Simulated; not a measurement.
# PdPt (R-3m): convergence with xc grid

Aim: find how far xc grid must go before the results for PdPt settle, at r2SCAN. This setting moves, with any that are tied to it; all else stays.

Program: an electronic-structure code. These are calculated values, not measurements. Logs are shortened: lines on timing, memory, paths and dates and some standing lists are left out, and cuts for length are marked.

### 1 The structure

The structure is trigonal, space group R-3m (No. 166). Conventional cell: a = 2.767 Å, b = 2.767 Å, c = 13.681 Å, α = 90.00°, β = 90.00°, γ = 120.00°. Pt (site symmetry -3m) is surrounded by 6 Pt at 2.77 Å and 6 Pd at 2.78 Å. Pd (site symmetry -3m) is surrounded by 6 Pd at 2.77 Å and 6 Pt at 2.78 Å.

The cell comes from a database or a generator and needn't be the stable form of this composition.

### 2 With xc grid 1

input.yaml reads:

```yaml
crystal:
  lattice:
    - [1.3834012978, 0.7987071117, 4.5603668681]
    - [-1.3834012978, 0.7987071117, 4.5603668681]
    - [0.0, -1.5974142234, 4.5603668681]
  atoms:
    - { symbol: Pt, position: [0.5, 0.5, 0.5] }
    - { symbol: Pd, position: [0.0, 0.0, 0.0] }
hamiltonian:
  xc: r2scan
  pseudopotentials: { kind: nc, accuracy: stringent }
kpoints:
  mp_grid: { grid: [9, 9, 9] }
scf:
  occupations: { method: cold, width: 0.1 }
output:
  forces: true
  stress: true
  eigenvalues: true
basis:
  xc_grid: 1
```

Potentials or basis: PseudoDojo stringent (PBE files).

The run is started by

```console
$ dft run input.yaml --threads 2 --pin off --max-ram 5632MiB --backend cpu --events-out ev --progress --plain --runs-dir out
```

The log of the run:

```text
Warning: The stringent table, which hamiltonian.pseudopotentials names, holds the potential of the library's standard table for Pt, Pd (one content_sha256, or a second file that the publisher made of the same generator input, which states another). The run takes no other species from the library, so that hamiltonian.pseudopotentials.accuracy: standard would change no potential of it. The deck needs no change, but a comparison with a run at hamiltonian.pseudopotentials.accuracy: standard does not test the potential of Pt, Pd. With hamiltonian.pseudopotentials.accuracy and source left out a run reads another potential of Pt, Pd, from this project's own files. To test it, run on another potential, such as that of hamiltonian.pseudopotentials: {kind: paw}
Warning: hamiltonian.xc reads the kinetic-energy density τ on the library's norm-conserving files, and those of Pt, Pd were made for PBE. This build holds files of Pt, Pd that were made for r²SCAN, which a deck under this functional can read where it names no table (hamiltonian.pseudopotentials.accuracy or source), types no xc_functional and has no exact exchange, max_exx_coeff or level of output.embedding that keeps them out. To compare such runs, type hamiltonian.pseudopotentials: {kind: paw, frozen_core: stored} on both or, where PAW refuses one, {kind: nc, accuracy: standard}
Warning: RAYON_NUM_THREADS=2 ignored (pool sized by the plan → 2); use --threads N
basis.fft_grid_basis auto: the FFT boxes are laid along the combinations [[1, 0, -1], [0, 1, -1], [0, 0, 1]] of the cell's own vectors, 2.767, 2.767 and 4.832 Å long. The dense box has 32×32×54 points. Along the cell's own vectors, as sized, it would have 54×54×54, 2.85 times as many. Of the 12 symmetry operations that the crystal satisfies within crystal.symmetry.tolerance (time reversal apart; of a slab, those that keep its plane) the dense box along the cell's own vectors carries 12, and the one as laid loses 8 of those. basis.fft_grid_basis: typed keeps the cell's own vectors: state it where this run's energies or levels are differenced outside the engine with another run's, or held beside a run that keeps those vectors.
Engine: dft, x86_64-unknown-linux-gnu
Pseudopotentials: kind: nc
Pseudopotential: Pt, nc, valence charge 18, recommended cutoff 1142.878222 eV (normal), Pt.nc.paw (PseudoDojo's, or run here from an input of PseudoDojo's; its table is named by hamiltonian.pseudopotentials.accuracy)
Pseudopotential: Pd, nc, valence charge 18, recommended cutoff 1115.666836 eV (normal), Pd.nc.paw (PseudoDojo's, or run here from an input of PseudoDojo's; its table is named by hamiltonian.pseudopotentials.accuracy)
Functional definition: r2SCAN
  parameter k0 = 0.174
  parameter k1 = 0.065
  parameter a1 = 4.9479
  exchange = r2scan_x(k0 = k0, k1 = k1, a1 = a1)
  correlation = r2scan_c
Crystal: 2 atoms, lattice volume = 30.233 Å³
Basis set: ecut = 1142.878222 eV, 2701 PW (Γ), FFT grids on a1−a3, a2−a3, a3
Bands: 22, of which v1, the nominal top of the filled ones, is band 18 counted from 1 (17 counted from 0)
Symmetry: 12 space group operations
Space group: R-3m (ITA 166), of the structure as read, at distance tolerance 3.1e-5 Å
k-points: 85 of 729
Non-local potential: Pt, projectors of the file, l = 0: 2, l = 1: 2, l = 2: 2, l = 3: 2
Non-local potential: Pd, projectors of the file, l = 0: 2, l = 1: 2, l = 2: 2
Initial density: superposition of atomic densities (chi_scale 0.1, normalization cell, long waves kept (reshape's long-wave potential 0.00 eV rms))
Initial wavefunctions: pseudopotential atomic-orbital guess
Functional: x = r2scan, c = r2scan; τ floored in thin density (d = 2e-4 eV/Å³)
SCF iter   1: F=—  HF=-7323.637938 eV  |F-HF|=—  |Δ(HF+E_count)|=         —  Δρ=1.41e-1  dr2=8.87e0  dr2_τ=5.70e0  ethr=3.10e-3  ⟨swp⟩=6.8  Hψ=9493  notcnv=0
preconditioner: auto → Kerker (q_TF=auto, 2.809 Å⁻¹)  [metal: Δε(μ)=0.016 eV  Ē_g=9.579 eV  σ=0.100 eV  W_gap=0.11  n_scr=16 (ndim 8)  ℏωp=30.2 eV  f_vac=0.000  D(μ)=3.26/eV (n_scr^D=36)]
SCF iter   2: F=—  HF=-7322.788356 eV  |F-HF|=—  |Δ(HF+E_count)|=   8.50e-1  S|Δr|=    0.00e0  Δρ=8.17e-2  dr2=2.04e0  dr2_τ=9.08e0  ethr=3.10e-3  ⟨swp⟩=4.0  Hψ=4619  notcnv=0  defer=7
SCF iter   3: F=—  HF=-7322.612375 eV  |F-HF|=—  |Δ(HF+E_count)|=   1.76e-1  S|Δr|=    0.00e0  Δρ=3.60e-2  dr2=2.19e-1  dr2_τ=7.16e-2  ethr=3.10e-3  ⟨swp⟩=2.7  Hψ=3117  notcnv=0  defer=8
SCF iter   4: F=—  HF=-7322.628969 eV  |F-HF|=—  |Δ(HF+E_count)|=   1.66e-2  S|Δr|=    0.00e0  Δρ=1.91e-2  dr2=1.90e-1  dr2_τ=1.11e-1  ethr=6.09e-4  ⟨swp⟩=3.2  Hψ=3685  notcnv=0  defer=8
SCF iter   5: F=—  HF=-7322.618893 eV  |F-HF|=—  |Δ(HF+E_count)|=   1.01e-2  S|Δr|=    0.00e0  Δρ=3.56e-3  dr2=2.71e-3  dr2_τ=3.71e-3  ethr=5.27e-4  ⟨swp⟩=1.5  Hψ=1992  notcnv=0  defer=8
SCF iter   6: F=—  HF=-7322.619708 eV  |F-HF|=—  |Δ(HF+E_count)|=   8.15e-4  S|Δr|=    0.00e0  Δρ=1.19e-3  dr2=2.02e-4  dr2_τ=4.14e-4  ethr=7.52e-6  ⟨swp⟩=3.1  Hψ=4359  notcnv=0
SCF iter   7: F=—  HF=-7322.620012 eV  |F-HF|=—  |Δ(HF+E_count)|=   3.04e-4  S|Δr|=    0.00e0  Δρ=4.43e-4  dr2=5.94e-5  dr2_τ=7.59e-5  ethr=5.60e-7  ⟨swp⟩=2.5  Hψ=3450  notcnv=0
SCF iter   8: F=—  HF=-7322.620022 eV  |F-HF|=—  |Δ(HF+E_count)|=   1.02e-5  S|Δr|=    0.00e0  Δρ=1.41e-4  dr2=3.30e-6  dr2_τ=1.05e-5  ethr=1.65e-7  ⟨swp⟩=2.0  Hψ=2707  notcnv=0
SCF iter   9: F=—  HF=-7322.620025 eV  |F-HF|=—  |Δ(HF+E_count)|=   3.28e-6  S|Δr|=    0.00e0  Δρ=5.68e-5  dr2=6.78e-7  dr2_τ=4.52e-7  ethr=9.16e-9  ⟨swp⟩=2.6  Hψ=3337  notcnv=0
SCF iter  10: F=-7322.620026 eV  HF=-7322.620026 eV  |F-HF|=1.98e-8  |Δ(HF+E_count)|=   2.90e-7  S|Δr|=    0.00e0  Δρ=9.96e-6  dr2=3.95e-8  dr2_τ=4.43e-8  ethr=2.78e-10  ⟨swp⟩=7.9  Hψ=11969  notcnv=0
SCF 1 converged in 10 iterations: F = -7322.620026 eV  dr2 = 3.95e-8
SCF converged after 10 iterations
Stability not checked: this state was not tested for a lower state beside it, because cold or Methfessel-Paxton smearing, or corrected tetrahedra, fill the levels in a way that the test cannot read (fill_not_monotonic; see scf.lower_state_search)
Free energy (F): -7322.620026 eV
Harris-Foulkes:  -7322.620026 eV  (|F-HF|=1.98e-8)
Internal energy: -7322.624880 eV  (E = F + TS)
E sigma→0 (E₀):  -7322.621644 eV
Entropy (-TS):   0.004854 eV (2.427 meV/atom)
Fermi energy:    20.960149 eV
--- Per-component energies (eV) ---
  E_band       = -317.953410
  E_kinetic    = 2267.556566
  E_local      = -4338.491045  (includes V_loc(G=0)·N_el)
  E_nonlocal   = 257.595488
  E_hartree    = 1248.883253
  E_xc         = -1308.389656
  E_vxc        = -1068.498190  (∫ρ·V_xc dr)
  E_vtau       = 66.117997  (kinetic-family band-sum trace: ∫τ·v_τ [+ j·A + Jᵃ·Aᵃ] dr)
  E_ewald      = -5449.779487
  E_smearing   = 0.004854  (= −TS)
  E_closure    = 0.000000  (closes the sum)
  Σ components = -7322.620026   (vs F -7322.620026, Δ=0.00e0)
--- Forces (eV/Å), atoms counted from 1 ---
  atom   1  Pt     0.00000000     0.00000000    -0.00000000
  atom   2  Pd    -0.00000000     0.00000000     0.00000000
  max |Σ_I F_I| component: 5.13e-29 eV/Å
--- Stress (GPa, compression-positive) ---
       -3.160981       0.000000       0.000000
       -0.000000      -3.160981      -0.000000
       -0.000000      -0.000000      -3.580615
  P = ⅓ Tr σ = -3.3009 GPa (-33.009 kbar)
--- Band table (eV; the first three rows and the last of 85) ---
  k-point 0: bands = ["-79.9973", "-66.0805", "-33.1160", "-32.9844", "-32.9844", "-30.7571", "-30.5276", "-30.5276", "11.8599", "14.8082", "17.3633", "17.3633", "17.6694", "17.9281", "17.9281", "19.5329", "19.5329", "20.9639", "20.9639", "21.4159", "27.6713", "36.9647"]
  k-point 1: bands = ["-79.9943", "-66.0764", "-33.1081", "-33.0308", "-32.9957", "-30.7550", "-30.5637", "-30.5365", "12.3259", "15.1366", "17.1208", "17.6613", "17.6667", "17.8702", "18.1167", "19.3124", "19.3475", "19.5897", "20.8352", "23.3904", "27.7347", "37.5024"]
  k-point 2: bands = ["-79.9870", "-66.0661", "-33.1472", "-33.0881", "-33.0244", "-30.7496", "-30.6544", "-30.5589", "13.5478", "15.8448", "16.7473", "17.0953", "18.0075", "18.2564", "18.3114", "18.6687", "19.0867", "19.8682", "20.5316", "25.3056", "28.4725", "35.3004"]
  k-point 84: bands = ["-79.9943", "-66.0765", "-33.0932", "-33.0312", "-32.9955", "-30.7736", "-30.5632", "-30.5368", "13.3466", "15.5923", "16.8962", "17.0965", "17.7368", "17.9693", "18.2674", "18.5770", "19.2474", "19.5563", "20.1370", "20.6087", "35.0784", "36.1136"]
```

It took 6.1 s on 2 threads of Intel Xeon 6975P-C (Granite Rapids), shared host; peak memory 0.48 GiB.

What came out:

| Property | Result |
| --- | --- |
| Free energy | -7322.6200 eV |
| Pressure | -3.3 GPa |
| Band gap on the k mesh | none (metal or under the smearing width) |

### 3 With xc grid 2

Changes to input.yaml since step 2:

```diff
@@ -20,2 +20,2 @@
 basis:
-  xc_grid: 1
+  xc_grid: 2
```

Potentials or basis: PseudoDojo stringent (PBE files).

The run is started by

```console
$ dft run input.yaml --threads 2 --pin off --max-ram 5632MiB --backend cpu --events-out ev --progress --plain --runs-dir out
```

Run time: 6.1 s. Hardware: 2 threads of Intel Xeon 6975P-C (Granite Rapids), shared host; peak memory 0.5 GiB.

What came out:

* Free energy: -7322.6200 eV
* Pressure: -3.3 GPa
* Band gap on the k mesh: none (metal or under the smearing width)

### 4 With xc grid 3

Changes to input.yaml since step 3:

```diff
@@ -20,2 +20,2 @@
 basis:
-  xc_grid: 2
+  xc_grid: 3
```

The run is started by

```console
$ dft run input.yaml --threads 2 --pin off --max-ram 5632MiB --backend cpu --events-out ev --progress --plain --runs-dir out
```

It took 6.2 s on 2 threads of Intel Xeon 6975P-C (Granite Rapids), shared host; peak memory 0.54 GiB.

Results (log left out):

| Quantity | Value |
| --- | --- |
| Free energy | -7322.6200 eV |
| Pressure | -3.3 GPa |
| Band gap on the k mesh | none (metal or under the smearing width) |

### 5 With xc grid 4

Changes to input.yaml since step 4:

```diff
@@ -20,2 +20,2 @@
 basis:
-  xc_grid: 3
+  xc_grid: 4
```

The run is started by

```console
$ dft run input.yaml --threads 2 --pin off --max-ram 5632MiB --backend cpu --events-out ev --progress --plain --runs-dir out
```

Run time: 6.4 s. Hardware: 2 threads of Intel Xeon 6975P-C (Granite Rapids), shared host; peak memory 0.64 GiB.

It converged, with:

```
Free energy            : -7322.6200 eV
Pressure               : -3.3 GPa
Band gap on the k mesh : none (metal or under the smearing width)
```

### 6 With xc grid 5

Changes to input.yaml since step 5:

```diff
@@ -20,2 +20,2 @@
 basis:
-  xc_grid: 4
+  xc_grid: 5
```

Potentials or basis: PseudoDojo stringent (PBE files).

The run is started by

```console
$ dft run input.yaml --threads 2 --pin off --max-ram 5632MiB --backend cpu --events-out ev --progress --plain --runs-dir out
```

It took 6.8 s on 2 threads of Intel Xeon 6975P-C (Granite Rapids), shared host; peak memory 0.78 GiB.

The run converged. Its results:

| Quantity | Value |
| --- | --- |
| Free energy | -7322.6200 eV |
| Pressure | -3.3 GPa |
| Band gap on the k mesh | none (metal or under the smearing width) |

### 7 Result

```tsv
xc grid	energy less the tightest run, at zero smearing (meV/atom)	SCF cycles	CPU time (s)	peak memory (GiB)
1	0.01	10	12	0.48
2	0.00	10	12	0.5
3	0.00	10	12	0.54
4	0.00	10	13	0.64
5	0.00	10	13	0.78
```

Against the tightest run, the energy stays within 1 meV/atom from 1 on. The tightest run that finished is the yardstick and may itself not be fully converged.

Caveats: the meta-GGA runs on potentials made for a GGA; the potentials were made for another functional, which shifts forces and pressure.
